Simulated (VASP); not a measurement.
# LiBr (P6_3mc) in VASP: single point with PBE

Aim: the single point of LiBr with PBE.

Program: VASP 6.6.1. These are calculated values, not measurements. Logs are shortened: lines on timing, memory, paths and dates and some standing lists are left out, and cuts for length are marked.

## 1. The crystal as given

Symmetry: P6_3mc, No. 186, hexagonal system. Conventional cell: a = 4.140 Å, b = 4.140 Å, c = 6.693 Å, α = 90.00°, β = 90.00°, γ = 120.00°. Around Li (site symmetry 3m) lie 4 Br at 2.52 to 2.54 Å. Around Br (site symmetry 3m) lie 4 Li at 2.52 to 2.54 Å.

The cell comes from a database or a generator and needn't be the stable form of this composition.

## 2. Single point, PBE

File INCAR:

```
SYSTEM = LiBr
PREC = Accurate ; ENCUT = 520
EDIFF = 1E-6 ; ISMEAR = 0
SIGMA = 0.1 ; LREAL = .False.
LASPH = .True. ; NELM = 100
ALGO = Fast ; ISIF = 2
LWAVE = .False. ; LCHARG = .False.
GGA = PE ; NBANDS = 18
```

File KPOINTS:

```
regular mesh
0
Gamma
  6 6 4
  0 0 0
```

File POSCAR:

```
LiBr
1.0
    4.1398711200      0.0000000000      0.0000000000
   -2.0699355600      3.5852334500      0.0000000000
    0.0000000000      0.0000000000      6.6932916600
Li Br
2 2
Direct
    0.6666666900      0.3333333400      0.8768752200
    0.3333333400      0.6666666900      0.3768752500
    0.6666666900      0.3333333400      0.4981227500
    0.3333333400      0.6666666900      0.9981227500
```

Potentials or basis: VASP PAW PBE potentials, release 64 (Li_sv, Br).

Started as:

```
> cat potpaw_PBE.64/Li_sv/POTCAR potpaw_PBE.64/Br/POTCAR > POTCAR
> mpirun -np 1 vasp_std > vasp.out
```

OUTCAR:

```text
SYSTEM = LiBr
   PREC = Accurate
   ENCUT = 520
   EDIFF = 1E-6
   ISMEAR = 0
   LREAL = .False.
   LASPH = .True.
   NELM = 100
   ISIF = 2
   GGA = PE

 ion  position               nearest neighbor table
   1  0.667  0.333  0.877-   4 2.52   4 2.52   4 2.52   3 2.54
   2  0.333  0.667  0.377-   3 2.52   3 2.52   3 2.52   4 2.54
   3  0.667  0.333  0.498-   2 2.52   2 2.52   2 2.52   1 2.54
   4  0.333  0.667  0.998-   1 2.52   1 2.52   1 2.52   2 2.54

  LATTYP: Found a hexagonal cell.
 ALAT       =     4.1398711200
 C/A-ratio  =     1.6167874472

  Lattice vectors:

 A1 = (   4.1398711200,   0.0000000000,   0.0000000000)
 A2 = (  -2.0699355600,   3.5852334500,   0.0000000000)
 A3 = (   0.0000000000,   0.0000000000,   6.6932916600)

Analysis of symmetry for initial positions (statically):
=====================================================================
 Subroutine PRICEL returns:
 Original cell was already a primitive cell.

 Routine SETGRP: Setting up the symmetry group for a
 hexagonal supercell.

 Subroutine GETGRP returns: Found 12 space group operations
 (whereof  6 operations were pure point group operations)
 out of a pool of 24 trial point group operations.

The static configuration has the point symmetry C_3v.
 The point group associated with its full space group is C_6v.

Analysis of symmetry for dynamics (positions and initial velocities):
=====================================================================
 Subroutine PRICEL returns:
 Original cell was already a primitive cell.

 Routine SETGRP: Setting up the symmetry group for a
 hexagonal supercell.

 Subroutine GETGRP returns: Found 12 space group operations
 (whereof  6 operations were pure point group operations)
 out of a pool of 24 trial point group operations.

The dynamic configuration has the point symmetry C_3v.
 The point group associated with its full space group is C_6v.

 Subroutine INISYM returns: Found 12 space group operations
 (whereof  6 operations are pure point group operations),
 and found     1 'primitive' translations

----------------------------------------------------------------------------------------

                                     Primitive cell

  volume of cell :      99.3445

  direct lattice vectors                    reciprocal lattice vectors
     4.139871120  0.000000000  0.000000000     0.241553413  0.139460932  0.000000000
    -2.069935560  3.585233450  0.000000000     0.000000000  0.278921865  0.000000000
     0.000000000  0.000000000  6.693291660     0.000000000  0.000000000  0.149403321

  length of vectors
     4.139871120  4.139871026  6.693291660     0.278921859  0.278921865  0.149403321

  position of ions in fractional coordinates (direct lattice)
     0.666666690  0.333333340  0.876875220
     0.333333340  0.666666690  0.376875250
     0.666666690  0.333333340  0.498122750
     0.333333340  0.666666690  0.998122750

  ion indices of the primitive-cell ions
   primitive index   ion index
                 1           1
                 2           2
                 3           3
                 4           4

----------------------------------------------------------------------------------------

 KPOINTS: regular mesh

Automatic generation of k-mesh.
 Grid dimensions read from file:
 generate k-points for:    6    6    4

 Generating k-lattice:

  Cartesian coordinates                     Fractional coordinates (reciprocal lattice)
     0.040258902  0.023243489  0.000000000     0.166666667  0.000000000  0.000000000
     0.000000000  0.046486977  0.000000000     0.000000000  0.166666667  0.000000000
     0.000000000  0.000000000  0.037350830     0.000000000  0.000000000  0.250000000

  Length of vectors
     0.046486976  0.046486977  0.037350830

  Shift w.r.t. Gamma in fractional coordinates (k-lattice)
     0.000000000  0.000000000  0.000000000

 Subroutine IBZKPT returns following result:
 ===========================================

 Found     21 irreducible k-points:

 Following reciprocal coordinates:
            Coordinates               Weight
  0.000000  0.000000  0.000000      1.000000
  0.166667  0.000000  0.000000      6.000000
  0.333333  0.000000  0.000000      6.000000
  0.500000  0.000000  0.000000      3.000000
  0.166667  0.166667  0.000000      6.000000
  0.333333  0.166667  0.000000     12.000000
[... 13 lines left out ...]
  0.333333  0.166667  0.500000     12.000000
  0.333333  0.333333  0.500000      2.000000
   k-points           NKPTS =     21   k-points in BZ     NKDIM =     21   number of bands    NBANDS=     18
   number of dos      NEDOS =    301   number of ions     NIONS =      4
   total plane-waves  NPLWV =  51200
   dimension x,y,z NGX =    32 NGY =   32 NGZ =   50
   dimension x,y,z NGXF=    64 NGYF=   64 NGZF=  100
   ions per type =               2   2
   NGX,Y,Z   is equivalent  to a cutoff of  12.85, 12.85, 12.42 a.u.
   NGXF,Y,Z  is equivalent  to a cutoff of  25.70, 25.70, 24.84 a.u.
 SYSTEM =  LiBr
   PREC   = accura    normal or accurate (medium, high low for compatibility)
   ISTART =      0    job   : 0-new  1-cont  2-samecut
   ICHARG =      2    charge: 1-file 2-atom 10-const
   ISPIN  =      1    spin polarized calculation?
   LNONCOLLINEAR =      F non collinear calculations
   LSORBIT =      F    spin-orbit coupling
   LASPH  =      T    aspherical Exc in radial PAW
   ENCUT  =  520.0 eV  38.22 Ry    6.18 a.u.   7.70  7.70 12.45*2*pi/ulx,y,z
   NELM   =    100;   NELMIN=  2; NELMDL= -5     # of ELM steps
   EDIFF  = 0.1E-05   stopping-criterion for ELM
   LREAL  =      F    real-space projection
   EDIFFG = 0.1E-04   stopping-criterion for IOM
   NSW    =      0    number of steps for IOM
   IBRION =     -1    ionic relax: 0-MD 1-quasi-New 2-CG
   NFREE  =      0    steps in history (QN), initial steepest desc. (CG)
   ISIF   =      2    stress and relaxation
   ISYM   =      2    0-nonsym 1-usesym 2-fastsym
   POTIM  = 0.5000    time-step for ionic-motion
   TEBEG  =    0.0;   TEEND  =   0.0 temperature during run
   PSTRESS=    0.0 pullay stress
   NELECT =      20.0000    total number of electrons
   NUPDOWN=      -1.0000    fix difference up-down
   EMIN   =  10.00;   EMAX   =-10.00  energy-range for DOS
   EFERMI =   0.00;   METHOD = LEGACY
   ISMEAR =     0;   SIGMA  =   0.10  broadening in eV -4-tet -1-fermi 0-gaus
   EFERMI_NEDOS =   21; number of points for ismear=-14 and -15
   IALGO  =     68    algorithm
   IMIX   =      4    mixing-type and parameters
     AMIX     =   0.40;   BMIX     =  1.00
     AMIX_MAG =   1.60;   BMIX_MAG =  1.00
  volume/ion in A,a.u.               =      24.84       167.60
  Fermi-wavevector in a.u.,A,eV,Ry     =   0.959482  1.813158 12.525601  0.920606
  Thomas-Fermi vector in A             =   2.088682
   LORBIT       =      0    0 simple, 1 ext, 2 COOP (PROOUT), +10 PAW based schemes
   GGA     = PE    functional components
   LHFCALC =     F    Hartree Fock is set to
   AEXX    =    0.0000 exact exchange contribution
   IVDW    =     0    specifies the selected vdW correction
   LEPSILON=     F    determine dielectric tensor
   LRPA    =     F    only Hartree local field effects (RPA)
 non-spin polarized calculation
 RMM-DIIS sequential band-by-band and
 Gauss-broadening in eV      SIGMA  =   0.10
  energy-cutoff  :      520.00
  volume of cell :       99.34
 maximum number of plane-waves:      2719
 NGX is ok and might be reduce to    32
   NGX = 15   NGY = 15   NGZ = 25

 number of electron      20.0000006 magnetization

 Free energy of the ion-electron system (eV)
  ---------------------------------------------------
  ext. energy  EPLUGINS =         0.00000000
  ---------------------------------------------------
  free energy    TOTEN  =       -13.39547381 eV

  energy without entropy =      -13.39547381  energy(sigma->0) =      -13.39547381

 E-fermi :  -0.6610     XC(G=0):  -7.5065

 val. band max:       -1.1811504777   @ k =   0.0000   0.0000   0.0000
 cond. band min:       3.8291075318   @ k =   0.0000   0.0000   0.0000
 fundamental gap:      5.0102580095
 Fermi energy:        -0.6609621366

 k-point     1 :       0.0000    0.0000    0.0000
  band No.  band energies     occupation
      1     -44.8898      2.00000
      2     -44.8892      2.00000
      3     -14.0678      2.00000
      4     -13.8050      2.00000
      5      -3.3349      2.00000
      6      -1.5678      2.00000
[... 10 lines left out ...]
     17       8.4224      0.00000
     18       9.0823      0.00000

 k-point     2 :       0.1667    0.0000    0.0000
  band No.  band energies     occupation
      1     -44.8897      2.00000
      2     -44.8890      2.00000
      3     -14.0150      2.00000
      4     -13.7815      2.00000
      5      -3.1885      2.00000
      6      -2.0068      2.00000
[... 10 lines left out ...]
     17       8.6657      0.00000
     18       8.9835      0.00000

 k-point     3 :       0.3333    0.0000    0.0000
  band No.  band energies     occupation
      1     -44.8893      2.00000
      2     -44.8889      2.00000
      3     -13.8963      2.00000
      4     -13.7430      2.00000
      5      -2.9130      2.00000
      6      -2.6707      2.00000
[... 10 lines left out ...]
     17       9.2082      0.00000
     18       9.9689      0.00000

 k-point     4 :       0.5000    0.0000    0.0000
  band No.  band energies     occupation
      1     -44.8891      2.00000
      2     -44.8889      2.00000
      3     -13.8206      2.00000
      4     -13.7376      2.00000
      5      -3.1667      2.00000
      6      -2.6945      2.00000
[... 10 lines left out ...]
     17       9.2231      0.00000
     18      10.8447      0.00000

 k-point     5 :       0.1667    0.1667    0.0000
  band No.  band energies     occupation
      1     -44.8894      2.00000
      2     -44.8890      2.00000
      3     -13.9286      2.00000
      4     -13.7506      2.00000
      5      -2.9291      2.00000
      6      -2.4637      2.00000
[... 10 lines left out ...]
     17       9.0891      0.00000
     18       9.2721      0.00000

 k-point     6 :       0.3333    0.1667    0.0000
  band No.  band energies     occupation
      1     -44.8891      2.00000
      2     -44.8889      2.00000
      3     -13.8228      2.00000
      4     -13.7355      2.00000
      5      -3.0189      2.00000
      6      -2.6235      2.00000
[... 10 lines left out ...]
     17       9.1990      0.00000
     18       9.7852      0.00000

 k-point     7 :       0.3333    0.3333    0.0000
  band No.  band energies     occupation
      1     -44.8890      2.00000
      2     -44.8890      2.00000
      3     -13.7586      2.00000
      4     -13.7586      2.00000
      5      -3.0226      2.00000
      6      -2.4922      2.00000
[... 10 lines left out ...]
     17       9.5311      0.00000
     18       9.5649      0.00000

 k-point     8 :       0.0000    0.0000    0.2500
  band No.  band energies     occupation
      1     -44.8897      2.00000
      2     -44.8892      2.00000
      3     -14.0315      2.00000
      4     -13.8458      2.00000
      5      -3.0837      2.00000
      6      -1.5971      2.00000
[... 10 lines left out ...]
     17       8.1494      0.00000
     18       8.5519      0.00000
[... 166 lines left out ...]
     17       8.3664      0.00000
     18       8.3664      0.00000

 k-point    17 :       0.3333    0.0000    0.5000
  band No.  band energies     occupation
      1     -44.8891      2.00000
      2     -44.8891      2.00000
      3     -13.8212      2.00000
      4     -13.8212      2.00000
      5      -2.8809      2.00000
      6      -2.8809      2.00000
[... 10 lines left out ...]
     17       9.0388      0.00000
     18       9.0388      0.00000

 k-point    18 :       0.5000    0.0000    0.5000
  band No.  band energies     occupation
      1     -44.8890      2.00000
      2     -44.8890      2.00000
      3     -13.7796      2.00000
      4     -13.7796      2.00000
      5      -3.1413      2.00000
      6      -3.1413      2.00000
[... 10 lines left out ...]
     17       9.5015      0.00000
     18       9.5015      0.00000

 k-point    19 :       0.1667    0.1667    0.5000
  band No.  band energies     occupation
      1     -44.8892      2.00000
      2     -44.8892      2.00000
      3     -13.8417      2.00000
      4     -13.8417      2.00000
      5      -2.7046      2.00000
      6      -2.7046      2.00000
[... 10 lines left out ...]
     17       8.9658      0.00000
     18       8.9658      0.00000

 k-point    20 :       0.3333    0.1667    0.5000
  band No.  band energies     occupation
      1     -44.8890      2.00000
      2     -44.8890      2.00000
      3     -13.7797      2.00000
      4     -13.7797      2.00000
      5      -2.9906      2.00000
      6      -2.9906      2.00000
[... 10 lines left out ...]
     17       9.6878      0.00000
     18       9.6879      0.00000

 k-point    21 :       0.3333    0.3333    0.5000
  band No.  band energies     occupation
      1     -44.8890      2.00000
      2     -44.8890      2.00000
      3     -13.7587      2.00000
      4     -13.7587      2.00000
      5      -2.8074      2.00000
      6      -2.8074      2.00000
[... 10 lines left out ...]
     17       9.8631      0.00000
     18       9.8995      0.00000

------------------------ aborting loop because EDIFF is reached ----------------------------------------

  FORCE on cell =-STRESS in cart. coord.  units (eV):
  Direction    XX          YY          ZZ          XY          YZ          ZX
  --------------------------------------------------------------------------------------
  -------------------------------------------------------------------------------------
  Total        0.4210139      0.4210139      0.3438067      0.0000000      0.0000000      0.0000000
  in kB        6.7898946      6.7898942      5.5447364      0.0000000      0.0000000      0.0000000
  external PRESSURE =       6.3748417 kB  Pullay stress =       0.0000000 kB

 VOLUME and BASIS-vectors are now :
 -----------------------------------------------------------------------------
  energy-cutoff  :      520.00
  volume of cell :       99.34
      direct lattice vectors                 reciprocal lattice vectors
     4.139871120  0.000000000  0.000000000     0.241553413  0.139460932  0.000000000
    -2.069935560  3.585233450  0.000000000     0.000000000  0.278921865  0.000000000
     0.000000000  0.000000000  6.693291660     0.000000000  0.000000000  0.149403321

 POSITION                                       TOTAL-FORCE (eV/Angst)
 -----------------------------------------------------------------------------------
      2.06994      1.19508      5.86918         0.000000     -0.000000     -0.003781
     -0.00000      2.39016      2.52254        -0.000000      0.000000     -0.003781
      2.06994      1.19508      3.33408         0.000000      0.000000      0.003781
     -0.00000      2.39016      6.68073        -0.000000      0.000000      0.003781
 -----------------------------------------------------------------------------------
    total drift:                                0.000004     -0.000081     -0.000581

  FREE ENERGIE OF THE ION-ELECTRON SYSTEM (eV)
  ---------------------------------------------------
  free  energy   TOTEN  =       -13.3954738101 eV

  energy  without entropy=      -13.3954738101  energy(sigma->0) =      -13.39547381
```

Run time: 51 s. Hardware: 1 thread of Intel Xeon Platinum 8175M at 2.50GHz (Skylake/Cascade Lake), shared host; peak memory 0.22 GiB.

Results:

```yaml
Free_energy: -13.3955 eV
Largest_force: 0.004 eV/Å
Band_gap_on_the_k_mesh: 5.01 eV, direct
```

Forces on the atoms (eV/Å):
```
Li   0.000  0.000 -0.004
Li   0.000  0.000 -0.004
Br   0.000  0.000  0.004
Br   0.000  0.000  0.004
```

Caveat: the cutoff is under 1.25 times the usual one of these potentials, so pressure, stress and relaxed cells hold a basis-set (Pulay) error. A k mesh can miss the band edges.
